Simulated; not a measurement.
# LiVO₂

The computed numbers are results of PBE+U (U_eff = 3.2 eV on V 3d), scalar-relativistic (collinear spin) in a plane-wave PAW code at 420 eV, Γ-centred 10×10×5 mesh, 0.05 eV Gaussian smearing; PAW files: the program's generated set soft_2.

```
CELL_PARAMETERS angstrom
1.51690 0.87578 4.90367
-1.43787 -0.83015 9.77520
0.03957 -3.38915 9.77520
ATOMIC_POSITIONS crystal
Li 0.00000 0.00000 0.00000
V 0.50000 0.50000 0.00000
O 0.25120 0.23921 0.00000
O 0.74880 0.76079 0.00000
Li 0.00000 0.00000 0.50000
V 0.50000 0.50000 0.50000
O 0.25120 0.23921 0.50000
O 0.74880 0.76079 0.50000
```

The chain of runs began from a cell as deposited in COD, expanded in volume.

Magnetic state: antiferromagnetic, site spin moments V 1.52, -1.52 μB.

The cell above was scaled in volume, and shape and atoms were relaxed at each volume within its symmetry. Energies are counted from the cell above.

Cell and atoms are those of this level's equilibrium.

```
V (Å³/atom)  ΔE (meV/atom)  P (GPa)  gap on the mesh (eV)  largest moment (μB)
       8.82           11.3      7.4                  1.66                 1.49
       8.96              ?        ?                     ?                    ?
       9.14            1.4      2.4                  1.71                 1.51
       9.33            0.0      0.0                  1.74                 1.52
       9.52            1.3     -2.2                  1.76                 1.53
       9.70            5.0     -4.1                  1.78                 1.54
       9.98           14.6     -6.7                  1.81                 1.55
      10.26           28.3     -9.0                  1.82                 1.56
```

**Question.** Fill in the withheld row.

**Answer.** ΔE (meV/atom): 5.8, P (GPa): 5.2, gap on the mesh (eV): 1.68, largest moment (μB): 1.50.

**Question.** What do the points give for the equilibrium volume, the bulk modulus and its pressure derivative (third-order Birch–Murnaghan)?

**Answer.** V0 = 9.33 Å³/atom, B0 = 115 GPa, B0′ = 4.3.

B0·V0 = 115.4 GPa × 9.33 Å³ = 6.72 eV/atom sets the scale: near the minimum ΔE ≈ ½ B0 V0 x², with x = V/V0 − 1, and a pressure of 1.2 GPa squeezes the volume by about 1 %. At the ends of the curve: x = −5.5 % predicts 10.2 meV/atom and the run gives 11.3; x = +10.0 % predicts 33.6 meV/atom and the run gives 28.3. Compression costs more and expansion less than the parabola says, since the crystal stiffens as it shrinks; B0′ measures that.

With a Hubbard U or exact exchange the result depends on the state in which the open shell ends, and a lower one can't be excluded. Site moments are of spin, integrated over atomic spheres.

Timing: 8 of the runs behind this (inputs of 8 atoms) took 63 s to 2.6 min of wall time each (median 1.8 min), on 4 threads of Arm Neoverse V2. Launch command: `dft run input.yaml --threads 4 --pin off --max-ram 7168MiB --backend cpu --events-out ev --progress --plain --runs-dir out`. The hosts were shared, and the program was a development build.
